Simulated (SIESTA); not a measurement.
ZnSnO3 under changes of volume

One of the cells (11.992 Å³/atom); the others are scaled copies at fixed shape and fractional positions:

```
Sn Zn O
1.0
     2.69316    1.55490    4.77288
    -2.69316    1.55490    4.77288
     0.00000   -3.10980    4.77288
Sn Zn O
2 2 6
Direct
  0.50184 0.50184 0.50184
  0.00184 0.00184 0.00184
  0.78407 0.78407 0.78407
  0.28407 0.28407 0.28407
  0.39277 0.10711 0.71281
  0.71281 0.39277 0.10711
  0.10711 0.71281 0.39277
  0.21281 0.60711 0.89277
  0.60711 0.89277 0.21281
  0.89277 0.21281 0.60711
```

The cell comes from a database or a generator and needn't be the stable form of this composition.

- Program: SIESTA 5.4.2
- Functional: PBE
- Potentials or basis: PseudoDojo 0.4 standard (PBE files)
- Basis: DZP (energy shift 0.003 Ry; two zetas on semicore shells)
- Grid cutoff: 800 Ry
- Energy shift: 0.003 Ry
- k mesh: 6 × 6 × 6
- Occupations: fermi-dirac, width 0.05 eV
- Spin: no spin polarisation

```tsv
volume (Å³/atom)	energy over the lowest point (meV/atom)	pressure (GPa)	gap on the mesh (eV)	largest force (eV/Å)
11.052	40.77	15.8	1.54	0.403
11.287	21.35	10.8	1.38	0.347
11.522	8.71	6.7	1.22	0.309
11.992	0.00	-0.6	0.94	0.233
12.227	?	?	?	?
12.462	10.33	-6.2	0.69	0.188
```

Problem. What does the run at 12.227 Å³/atom give?

Solution. Energy over the lowest point 3.12 meV/atom; pressure -3.6 GPa; gap on the mesh 0.81 eV; largest force 0.211 eV/Å.

Worked out: A Birch-Murnaghan fit of order 3 (a polynomial in V^(-2/3)) to the other rows has its minimum at 11.95 Å³/atom with B0 = V·E''(V) = 166 GPa and B' = 4.5 at fixed shape and positions, which overstates the stiffness. It gives 3.06 meV/atom at 12.227 Å³/atom, against the run's 3.12, and -dE/dV = -3.6 GPa, against -3.6. A straight line through the other rows of the gap, of slope -7.08 eV per unit of ln V (its deformation potential), gives 0.81 eV, against the run's 0.81.

Energies are extrapolated to zero smearing.

Caveats: short orbitals over semicore shells can move pressures by several GPa; the valence orbitals were made in a potential fitted to the semicore shell under them, which widens gaps by tenths of an eV or more; spin-orbit coupling is left out, which moves the levels of the heavy elements; the basis of atomic orbitals isn't converged, which shifts pressures, moduli and gaps.

A mesh can miss the band edges.

Cost: 6 timed runs behind this (PBE single point; inputs of 10 atoms) took 2.5 to 3.1 min of wall time each (median 2.8 min), on one thread of Intel Xeon 6975P-C (Granite Rapids). Launch command of the longest: `siesta < ZnSnO3.fdf > ZnSnO3.out 2>&1`. The hosts were shared with other jobs.
